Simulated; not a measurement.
# TaIn2S2: a series of runs

One slab, TaIn2S2, is run at these levels: PBEsol, RPBE, revPBE, BLYP, r2SCAN; tasks: projected density of states.

All numbers are computed with an electronic-structure code; they aren't measurements. Logs are shortened: lines on timing, memory, paths and dates and some standing lists are left out, and cuts for length are marked.

## 1. The cell of the first run

The cell holds a slab with vacuum, 5 atoms: a = 3.316 Å, b = 3.316 Å, c = 23.830 Å, α = 90.00°, β = 90.00°, γ = 120.00°.

## 2. Projected density of states, PBEsol (the (0 0 1) slab of TaInS2, cut from the database cell, not relaxed)

input.yaml reads:

```yaml
crystal:
  lattice:
    - [3.3157507391, 0.0, 0.0]
    - [-1.6578753696, 2.8715243727, 0.0]
    - [0.0, 0.0, 23.83040617]
  atoms:
    - { symbol: In, position: [0.66666667, 0.33333334, 0.3147239685] }
    - { symbol: S, position: [0.66666667, 0.33333334, 0.4348229529] }
    - { symbol: Ta, position: [0.0, 0.0, 0.5] }
    - { symbol: S, position: [0.66666667, 0.33333334, 0.5651770471] }
    - { symbol: In, position: [0.66666667, 0.33333334, 0.6852760315] }
hamiltonian:
  xc: pbesol
  pseudopotentials: { kind: paw }
kpoints:
  mp_grid: { grid: [9, 9, 1] }
scf:
  occupations: { method: fermi_dirac, width: 0.05 }
  n_extra_bands: 12
output:
  forces: true
  eigenvalues: true
  dos: { projected: true, de: 0.05, nscf_kmesh: { grid: [14, 14, 1] } }
efield:
  axis: 3
  dipole_correction: true
  ramp_width: 0.04
```

Potentials or basis: built-in PAW.

Run with:

```sh
dft run input.yaml --threads 4 --pin off --max-ram 11264MiB --backend cpu --events-out ev --progress --plain --runs-dir out
```

The program printed:

```text
Warning: RAYON_NUM_THREADS=4 ignored (pool sized by the plan → 4); use --threads N
scf.n_extra_bands = 12 over 26 filled bands (N_el = 51.0): the run solves 38 bands
Engine: dft, aarch64-unknown-linux-gnu
Pseudopotentials: kind: paw
Pseudopotential: In, paw, valence charge 13, recommended cutoff 420 eV (normal), In.paw
Pseudopotential: S, paw, valence charge 6, recommended cutoff 420 eV (normal), S.paw
Pseudopotential: Ta, paw, valence charge 13, recommended cutoff 420 eV (normal), Ta.paw
Functional definition: PBEsol
  exchange = pbesol_x
  correlation = pbesol_c
Crystal: 5 atoms, lattice volume = 226.895 Å³
Basis set: ecut = 420 eV, 4507 PW (Γ), exchange–correlation on 48×48×320 points (8 copies of the dense FFT grid, shifted against one another)
Bands: 38, of which v1, the nominal top of the filled ones, is band 26 counted from 1 (25 counted from 0)
Symmetry: 6 space group operations
k-points: 12 of 81 (time reversal used)
Non-local potential: In, projectors of the file, l = 0: 2, l = 1: 2, l = 2: 2, l = 3: 2
Non-local potential: S, projectors of the file, l = 0: 2, l = 1: 2, l = 2: 2
Non-local potential: Ta, projectors of the file, l = 0: 3, l = 1: 2, l = 2: 2, l = 3: 1
PAW form: soft (Blöchl's): semilocal exchange-correlation on the pseudo side does not see the compensation charge
PAW frozen core: In, regenerated for the run's functional, and the local potential with it (the file was generated under x = pbe(κ = 0.804, μ = 0.2195149727645171), c = pbe(β = 0.06672455060314922))
PAW frozen core: S, regenerated for the run's functional, and the local potential with it (the file was generated under x = pbe(κ = 0.804, μ = 0.2195149727645171), c = pbe(β = 0.06672455060314922))
PAW frozen core: Ta, regenerated for the run's functional, and the local potential with it (the file was generated under x = pbe(κ = 0.804, μ = 0.2195149727645171), c = pbe(β = 0.06672455060314922))
PAW one-centre angular grid: In, 590 points (default); XC on 64 Gauss nodes
PAW one-centre angular grid: S, 110 points (default); XC on 64 Gauss nodes
PAW one-centre angular grid: Ta, 590 points (default); XC on 64 Gauss nodes
Initial density: superposition of atomic densities (neutral atoms: chi_scale 0, normalization atom), corrected by the library's trained network
Initial wavefunctions: pseudopotential atomic-orbital guess
Functional: x = pbesol(κ = 0.804, μ = 0.12345679012345678), c = pbesol(β = 0.046)
SCF iter   1: F=—  HF=-22630.473034 eV  |F-HF|=—  |Δ(HF+E_count)|=         —  Δρ=4.58e-3  dr2=2.41e-1  ethr=1.77e-3  p=0.000 e·Å  D=5.59e-14 V/Å  ΔV_dip=-0.00 eV  dr2_dipole=6.24e-7  V_vac-E_F(+/−)=3.75/3.75 eV  ⟨swp⟩=7.0  Hψ=2128  notcnv=0  defer=17
efield: sawtooth ramp at fractional position 0.9800 (placed from the atoms, in the widest stretch of the axis that holds none; the zero of the levels goes with the place), width 0.0400; the density the first Hamiltonian is built on has a dipole p = 0.000 e·Å; the dipole correction subtracts the counter field D = 5.59e-14 V/Å, which shifts the + side's vacuum level by -0.00 eV against the − side's; the planar-averaged density in the ramp window peaks in size at 1.6e-5 e/Å³
preconditioner: auto → LDOS  [insulator: Δε(μ)=0.118 eV  Ē_g=13.564 eV  σ=0.050 eV  W_gap=0.52  n_scr=16 (ndim 8)  ℏωp=16.2 eV  f_vac=0.467  D(μ)=0.94/eV (n_scr^D=6)  ε∞_Penn≈2.4  β→1.0]
SCF iter   2: F=—  HF=-22630.505966 eV  |F-HF|=—  |Δ(HF+E_count)|=   3.29e-2  Δρ=5.66e-3  dr2=4.06e-1  ethr=4.72e-4  p=0.000 e·Å  D=5.33e-5 V/Å  ΔV_dip=-0.00 eV  dr2_dipole=7.45e-6  V_vac-E_F(+/−)=3.85/3.85 eV  ⟨swp⟩=3.1  Hψ=877  notcnv=0  defer=42
SCF iter   3: F=—  HF=-22630.452104 eV  |F-HF|=—  |Δ(HF+E_count)|=   5.39e-2  Δρ=1.21e-3  dr2=2.29e-2  ethr=4.72e-4  p=0.000 e·Å  D=2.45e-5 V/Å  ΔV_dip=-0.00 eV  dr2_dipole=8.58e-7  V_vac-E_F(+/−)=3.68/3.68 eV  ⟨swp⟩=2.4  Hψ=587  notcnv=0  defer=42
SCF iter   4: F=—  HF=-22630.449270 eV  |F-HF|=—  |Δ(HF+E_count)|=   2.83e-3  Δρ=2.53e-4  dr2=4.96e-4  ethr=4.49e-5  p=-0.000 e·Å  D=-2.45e-6 V/Å  ΔV_dip=0.00 eV  dr2_dipole=1.20e-9  V_vac-E_F(+/−)=3.58/3.58 eV  ⟨swp⟩=1.3  Hψ=552  notcnv=0  defer=42
SCF iter   5: F=—  HF=-22630.449231 eV  |F-HF|=—  |Δ(HF+E_count)|=   3.87e-5  Δρ=5.85e-5  dr2=1.72e-5  ethr=9.72e-7  p=-0.000 e·Å  D=-7.70e-7 V/Å  ΔV_dip=0.00 eV  dr2_dipole=6.33e-11  V_vac-E_F(+/−)=3.57/3.57 eV  ⟨swp⟩=2.1  Hψ=572  notcnv=0  defer=42
SCF iter   6: F=—  HF=-22630.449093 eV  |F-HF|=—  |Δ(HF+E_count)|=   1.38e-4  Δρ=1.97e-5  dr2=3.29e-6  ethr=3.37e-8  p=-0.000 e·Å  D=-8.07e-7 V/Å  ΔV_dip=0.00 eV  dr2_dipole=2.25e-11  V_vac-E_F(+/−)=3.57/3.57 eV  ⟨swp⟩=2.3  Hψ=704  notcnv=0  defer=42
SCF iter   7: F=—  HF=-22630.449094 eV  |F-HF|=—  |Δ(HF+E_count)|=   3.66e-7  Δρ=5.09e-6  dr2=3.68e-7  ethr=6.44e-9  p=0.000 e·Å  D=3.93e-7 V/Å  ΔV_dip=-0.00 eV  dr2_dipole=5.68e-12  V_vac-E_F(+/−)=3.57/3.57 eV  ⟨swp⟩=2.2  Hψ=500  notcnv=0  defer=42
SCF iter   8: F=-22630.449094 eV  HF=-22630.449094 eV  |F-HF|=4.99e-9  |Δ(HF+E_count)|=   3.22e-8  Δρ=1.78e-6  dr2=1.08e-8  ethr=1.96e-10  p=-0.000 e·Å  D=-3.40e-7 V/Å  ΔV_dip=0.00 eV  dr2_dipole=7.52e-13  V_vac-E_F(+/−)=3.57/3.57 eV  ⟨swp⟩=12.8  Hψ=2314  notcnv=0
SCF 1 converged in 8 iterations: F = -22630.449094 eV  dr2 = 1.08e-8
NSCF: frozen V_eff on 24 k-points
efield: sawtooth ramp at fractional position 0.9800 (kept from the solve that this one continues, or follows in the run), width 0.0400; the density the first Hamiltonian is built on has a dipole p = -0.000 e·Å; the dipole correction subtracts the counter field D = -3.40e-7 V/Å, which shifts the + side's vacuum level by +0.00 eV against the − side's; the planar-averaged density in the ramp window peaks in size at 2.9e-6 e/Å³
SCF converged after 8 iterations
Free energy (F): -22630.449094 eV
Harris-Foulkes:  -22630.449094 eV  (|F-HF|=4.99e-9)
Internal energy: -22630.436279 eV  (E = F + TS)
E sigma→0 (E₀):  -22630.442686 eV
Entropy (-TS):   -0.012814 eV (-2.563 meV/atom)
Fermi energy:    3.149223 eV
Dipole field:    D = 0.000001 V/Å  (p = 0.000001 e·Å, saw-weighted, corrected)
Work function:   Φ+ = 3.5671 eV   Φ− = 3.5672 eV
Levels:          The Fermi level and band energies are counted from a zero that moves with the ramp; work functions are not
--- Per-component energies (eV) ---
  E_band       = -594.338127
  E_kinetic    = 1062.672339
  E_local      = -30580.029233  (includes V_loc(G=0)·N_el)
  E_nonlocal   = 808.497229
  E_hartree    = 14707.309797
  E_xc         = -837.397202
  E_vxc        = -579.328465  (∫ρ·V_xc dr)
  E_paw        = -17602.655955  (= ΣΔE_a)
  E_vpaw       = -720.773745  (= ΣTr[D̂ρ^β])
  E_aug_tail   = 0.000196  (compensation charges beyond the density's cutoff)
  E_efield     = 0.000000  (sawtooth field / dipole correction)
  E_vefield    = 0.000000  (∫n·V_field dr)
  E_ewald      = 9810.357199
  E_core_change = 0.809350  (= ΣΔE_core)
  E_smearing   = -0.012814  (= −TS)
  E_closure    = 0.000000  (closes the sum)
  Σ components = -22630.449094   (vs F -22630.449094, Δ=0.00e0)
--- Forces (eV/Å), atoms counted from 1 ---
  atom   1  In    -0.00000000    -0.00000000     0.37235897
  atom   2  S      0.00000000    -0.00000000    -0.20986482
  atom   3  Ta     0.00000000    -0.00000000    -0.00000028
  atom   4  S      0.00000000    -0.00000000     0.20986746
  atom   5  In     0.00000000    -0.00000000    -0.37235952
  max |Σ_I F_I| component: 1.81e-6 eV/Å
--- Band table (eV; the first three rows and the last of 12) ---
  k-point 0: bands = ["-64.8691", "-31.4327", "-31.2950", "-31.2950", "-11.8104", "-11.5263", "-11.3905", "-11.3714", "-11.3714", "-11.3714", "-11.3714", "-11.2195", "-11.2195", "-11.2195", "-11.2195", "-10.2311", "-4.8430", "-4.3069", "-2.8111", "0.0249", "0.1821", "0.1821", "1.2457", "1.2457", "2.2836", "4.0863", "4.6439", "5.8910", "5.8910", "5.9109", "5.9109", "6.5108", "6.9621", "7.4234", "8.1451", "9.4046", "10.1507", "10.9487"]
  k-point 1: bands = ["-64.8673", "-31.4251", "-31.3344", "-31.3040", "-11.6897", "-11.5040", "-11.3832", "-11.3782", "-11.3369", "-11.3369", "-11.3141", "-11.2411", "-11.2380", "-11.2240", "-11.2240", "-10.1680", "-4.6203", "-4.0999", "-2.5988", "-0.3497", "-0.1111", "0.3213", "0.9742", "1.0418", "2.4582", "4.1760", "4.2678", "5.8210", "5.9051", "5.9337", "6.2443", "6.8014", "7.2049", "8.0373", "8.6043", "9.6332", "10.6707", "10.8705"]
  k-point 2: bands = ["-64.8629", "-31.4328", "-31.4059", "-31.3265", "-11.5155", "-11.4786", "-11.3884", "-11.3669", "-11.2949", "-11.2941", "-11.2482", "-11.2482", "-11.2356", "-11.2356", "-10.9776", "-10.0005", "-3.9836", "-3.4808", "-2.0514", "-1.3725", "-0.6058", "0.4208", "0.6556", "0.7013", "2.5879", "3.8706", "4.4830", "5.7541", "6.2283", "6.3388", "6.9394", "7.4596", "7.7852", "7.7894", "7.9570", "8.8315", "10.0289", "10.2533"]
  k-point 11: bands = ["-64.8521", "-31.5443", "-31.5014", "-31.3594", "-11.3400", "-11.3400", "-11.3399", "-11.3399", "-11.3019", "-11.3012", "-11.2529", "-11.2529", "-11.2527", "-11.2527", "-9.6811", "-9.5084", "-2.5358", "-2.3057", "-1.8220", "-1.5105", "-0.6481", "-0.4961", "1.6001", "2.0328", "2.9802", "3.0967", "3.1711", "3.2863", "3.6792", "5.2236", "6.5401", "6.6588", "7.5290", "8.7641", "8.8700", "8.9710", "9.3396", "9.7652"]
```

Run time: 7 s. Hardware: 4 threads of Arm Neoverse V2, shared host; peak memory 0.59 GiB.

Results:

```yaml
Free_energy: -22630.4491 eV
Largest_force: 0.372 eV/Å
Band_gap_on_the_k_mesh: none (metal or under the smearing width)
Density_of_states_at_the_Fermi_level: 1.08 states/eV per cell
Work_function_of_the_upper_face: 3.57 eV
Work_function_of_the_lower_face: 3.57 eV
Dipole_across_the_slab: 0.000 e·Å
```

Forces on the atoms (eV/Å):
```
In   0.000  0.000  0.372
S    0.000  0.000 -0.210
Ta   0.000  0.000  0.000
S    0.000  0.000  0.210
In   0.000  0.000 -0.372
```

States per cell in windows of 1 eV (zero at the Fermi level; states under -8 eV left out):
| from (eV) | total | S 3p | In 5p | Ta 5d | In 5s | Ta 6s | S 3s |
| --- | --- | --- | --- | --- | --- | --- | --- |
| -8.0 | 0.51 | 0.11 | 0.08 | 0.02 | 0.29 | 0.01 | 0.01 |
| -7.0 | 1.58 | 0.61 | 0.27 | 0.17 | 0.43 | 0.06 | 0.03 |
| -6.0 | 3.74 | 1.98 | 0.35 | 0.59 | 0.53 | 0.14 | 0.09 |
| -5.0 | 2.15 | 1.09 | 0.21 | 0.33 | 0.38 | 0.04 | 0.06 |
| -4.0 | 3.42 | 1.97 | 0.32 | 0.63 | 0.38 | 0.02 | 0.04 |
| -3.0 | 3.88 | 2.39 | 0.44 | 0.58 | 0.35 | 0.01 | 0.03 |
| -2.0 | 1.09 | 0.29 | 0.39 | 0.12 | 0.26 | 0.00 | 0.01 |
| -1.0 | 2.52 | 0.26 | 0.76 | 1.17 | 0.20 | 0.03 | 0.01 |
| 0.0 | 1.37 | 0.10 | 0.69 | 0.26 | 0.24 | 0.01 | 0.03 |
| 1.0 | 2.13 | 0.17 | 1.31 | 0.27 | 0.17 | 0.01 | 0.11 |
| 2.0 | 3.37 | 0.47 | 1.15 | 1.25 | 0.17 | 0.03 | 0.08 |
| 3.0 | 5.50 | 0.79 | 1.44 | 2.18 | 0.18 | 0.07 | 0.12 |
| 4.0 | 4.02 | 0.56 | 1.01 | 0.87 | 0.12 | 0.13 | 0.06 |
| 5.0 | 4.10 | 0.34 | 0.91 | 0.42 | 0.10 | 0.24 | 0.07 |
| 6.0 | 3.89 | 0.15 | 0.84 | 0.12 | 0.05 | 0.18 | 0.04 |
| 7.0 | 0.74 | 0.01 | 0.17 | 0.01 | 0.03 | 0.01 | 0.00 |

Caveat: the PAW data sets come from PBE, with cores solved anew for the run's functional, which leaves a small shift of forces and pressure; the density of states is complete only up to the lowest level of the last band computed. Spin-orbit coupling is left out, which matters for the levels of Ta.

## 3. Projected density of states, RPBE (the (0 0 1) slab of TaInS2, cut from the database cell, not relaxed)

Edit input.yaml of step 2 so:

```diff
@@ -12,3 +12,3 @@
 hamiltonian:
-  xc: pbesol
+  xc: rpbe
   pseudopotentials: { kind: paw }
@@ -23,2 +23,6 @@
   dos: { projected: true, de: 0.05, nscf_kmesh: { grid: [14, 14, 1] } }
+  write_density: true
+  write_potential: true
+  elf: true
+  volumetric_format: npy
 efield:
```

Potentials or basis: built-in PAW.

Run with:

```sh
dft run input.yaml --threads 4 --pin off --max-ram 11264MiB --backend cpu --events-out ev --progress --plain --runs-dir out
```

Run time: 7.7 s. Hardware: 4 threads of Arm Neoverse V2, shared host; peak memory 0.62 GiB.

Results (log left out):

```
Free energy                          : -22971.6316 eV
Largest force                        : 0.537 eV/Å
Band gap on the k mesh               : none (metal or under the smearing width)
Density of states at the Fermi level : 1.07 states/eV per cell
Work function of the upper face      : 3.32 eV
Work function of the lower face      : 3.32 eV
Dipole across the slab               : 0.000 e·Å
```

Forces on the atoms (eV/Å):
```
In   0.000  0.000  0.096
S    0.000  0.000 -0.537
Ta   0.000  0.000  0.000
S    0.000  0.000  0.537
In   0.000  0.000 -0.096
```

Levels at points of the mesh, in eV from the Fermi level:
```csv
k point,band 21,band 22,band 23,band 24,band 25,band 26,band 27,band 28,band 29,band 30
"(0.00, 0.00, 0.00)",-3.00,-3.00,-1.96,-1.96,-0.84,0.88,1.44,2.73,2.73,2.75
```

States per cell in windows of 1 eV (zero at the Fermi level; states under -8 eV left out):
| from (eV) | total | S 3p | In 5p | Ta 5d | In 5s | Ta 6s | S 3s |
| --- | --- | --- | --- | --- | --- | --- | --- |
| -8.0 | 0.58 | 0.13 | 0.09 | 0.02 | 0.32 | 0.01 | 0.01 |
| -7.0 | 1.68 | 0.68 | 0.27 | 0.19 | 0.41 | 0.07 | 0.03 |
| -6.0 | 3.74 | 2.01 | 0.34 | 0.59 | 0.52 | 0.13 | 0.09 |
| -5.0 | 2.30 | 1.17 | 0.24 | 0.35 | 0.41 | 0.04 | 0.06 |
| -4.0 | 3.35 | 1.96 | 0.32 | 0.62 | 0.35 | 0.01 | 0.03 |
| -3.0 | 3.97 | 2.45 | 0.47 | 0.56 | 0.36 | 0.01 | 0.03 |
| -2.0 | 0.85 | 0.12 | 0.37 | 0.10 | 0.24 | 0.00 | 0.01 |
| -1.0 | 2.52 | 0.25 | 0.76 | 1.18 | 0.21 | 0.03 | 0.01 |
| 0.0 | 1.55 | 0.13 | 0.82 | 0.26 | 0.24 | 0.01 | 0.04 |
| 1.0 | 1.96 | 0.12 | 1.22 | 0.25 | 0.16 | 0.01 | 0.09 |
| 2.0 | 3.78 | 0.53 | 1.21 | 1.43 | 0.18 | 0.03 | 0.08 |
| 3.0 | 5.61 | 0.74 | 1.39 | 2.07 | 0.18 | 0.06 | 0.12 |
| 4.0 | 4.24 | 0.56 | 0.99 | 0.88 | 0.12 | 0.14 | 0.07 |
| 5.0 | 3.93 | 0.30 | 0.94 | 0.37 | 0.10 | 0.23 | 0.07 |
| 6.0 | 3.58 | 0.13 | 0.74 | 0.10 | 0.04 | 0.17 | 0.04 |
| 7.0 | 0.36 | 0.00 | 0.12 | 0.00 | 0.02 | 0.01 | 0.00 |

Caveat: the PAW data sets come from PBE, with cores solved anew for the run's functional, which leaves a small shift of forces and pressure; the density of states is complete only up to the lowest level of the last band computed.

## 4. Projected density of states, revPBE (the (0 0 1) slab of TaInS2, cut from the database cell, not relaxed)

Edit input.yaml of step 3 so:

```diff
@@ -12,3 +12,3 @@
 hamiltonian:
-  xc: rpbe
+  xc: revpbe
   pseudopotentials: { kind: paw }
```

Run with:

```sh
dft run input.yaml --threads 4 --pin off --max-ram 11264MiB --backend cpu --events-out ev --progress --plain --runs-dir out
```

It took 7.2 s on 4 threads of Arm Neoverse V2, shared host; peak memory 0.62 GiB.

The run converged. Its results:

- Free energy: -22961.2162 eV
- Largest force: 0.512 eV/Å
- Band gap on the k mesh: none (metal or under the smearing width)
- Density of states at the Fermi level: 1.08 states/eV per cell
- Work function of the upper face: 3.33 eV
- Work function of the lower face: 3.33 eV
- Dipole across the slab: 0.000 e·Å

Forces in eV/Å, atoms in the order of the input:
```
In   0.000  0.000  0.127
S    0.000  0.000 -0.512
Ta   0.000  0.000  0.000
S    0.000  0.000  0.512
In   0.000  0.000 -0.127
```

Levels at points of the mesh, in eV from the Fermi level:
| k point | band 23 | band 24 | band 25 | band 26 | band 27 | band 28 |
| --- | --- | --- | --- | --- | --- | --- |
| (0.00, 0.00, 0.00) | -1.95 | -1.95 | -0.84 | 0.90 | 1.47 | 2.73 |

States per cell in windows of 0.5 eV (zero at the Fermi level; states under -8 eV left out):
| from (eV) | total | S 3p | In 5p | Ta 5d | In 5s | Ta 6s | S 3s |
| --- | --- | --- | --- | --- | --- | --- | --- |
| -8.0 | 0.19 | 0.05 | 0.02 | 0.01 | 0.10 | 0.00 | 0.00 |
| -7.5 | 0.41 | 0.08 | 0.07 | 0.01 | 0.23 | 0.01 | 0.01 |
| -7.0 | 0.51 | 0.13 | 0.12 | 0.03 | 0.21 | 0.01 | 0.01 |
| -6.5 | 1.18 | 0.56 | 0.15 | 0.17 | 0.20 | 0.06 | 0.02 |
| -6.0 | 1.15 | 0.55 | 0.13 | 0.18 | 0.20 | 0.06 | 0.02 |
| -5.5 | 2.57 | 1.45 | 0.21 | 0.41 | 0.32 | 0.07 | 0.07 |
| -5.0 | 0.75 | 0.35 | 0.09 | 0.13 | 0.12 | 0.02 | 0.03 |
| -4.5 | 1.58 | 0.83 | 0.15 | 0.23 | 0.30 | 0.02 | 0.03 |
| -4.0 | 1.54 | 0.91 | 0.14 | 0.27 | 0.16 | 0.01 | 0.02 |
| -3.5 | 1.80 | 1.04 | 0.17 | 0.35 | 0.19 | 0.00 | 0.01 |
| -3.0 | 1.68 | 1.00 | 0.15 | 0.34 | 0.15 | 0.00 | 0.01 |
| -2.5 | 2.28 | 1.45 | 0.33 | 0.23 | 0.21 | 0.00 | 0.02 |
| -2.0 | 0.36 | 0.07 | 0.12 | 0.02 | 0.14 | 0.00 | 0.01 |
| -1.5 | 0.49 | 0.05 | 0.25 | 0.08 | 0.09 | 0.00 | 0.00 |
| -1.0 | 1.83 | 0.19 | 0.47 | 0.98 | 0.10 | 0.02 | 0.01 |
| -0.5 | 0.68 | 0.06 | 0.28 | 0.20 | 0.11 | 0.01 | 0.00 |
| 0.0 | 0.53 | 0.04 | 0.23 | 0.13 | 0.12 | 0.00 | 0.00 |
| 0.5 | 1.03 | 0.09 | 0.59 | 0.14 | 0.12 | 0.00 | 0.04 |
| 1.0 | 1.25 | 0.10 | 0.76 | 0.16 | 0.11 | 0.00 | 0.06 |
| 1.5 | 0.72 | 0.03 | 0.46 | 0.09 | 0.06 | 0.00 | 0.03 |
| 2.0 | 1.18 | 0.08 | 0.53 | 0.39 | 0.08 | 0.02 | 0.03 |
| 2.5 | 2.61 | 0.46 | 0.68 | 1.06 | 0.10 | 0.02 | 0.06 |
| 3.0 | 2.67 | 0.30 | 0.69 | 1.14 | 0.09 | 0.03 | 0.07 |
| 3.5 | 2.91 | 0.44 | 0.70 | 0.92 | 0.09 | 0.03 | 0.04 |
| 4.0 | 2.41 | 0.40 | 0.60 | 0.66 | 0.06 | 0.05 | 0.04 |
| 4.5 | 1.81 | 0.16 | 0.39 | 0.22 | 0.06 | 0.09 | 0.03 |
| 5.0 | 1.88 | 0.18 | 0.40 | 0.23 | 0.04 | 0.12 | 0.03 |
| 5.5 | 2.04 | 0.12 | 0.54 | 0.13 | 0.06 | 0.11 | 0.03 |
| 6.0 | 2.25 | 0.08 | 0.48 | 0.07 | 0.02 | 0.08 | 0.02 |
| 6.5 | 1.34 | 0.05 | 0.26 | 0.03 | 0.02 | 0.09 | 0.02 |
| 7.0 | 0.27 | 0.00 | 0.10 | 0.00 | 0.02 | 0.01 | 0.00 |
| 7.5 | 0.09 | 0.00 | 0.01 | 0.00 | 0.00 | 0.00 | 0.00 |

Caveat: the PAW data sets come from PBE, with cores solved anew for the run's functional, which leaves a small shift of forces and pressure; the density of states is complete only up to the lowest level of the last band computed.

(Part 1 of 2 ends here.)
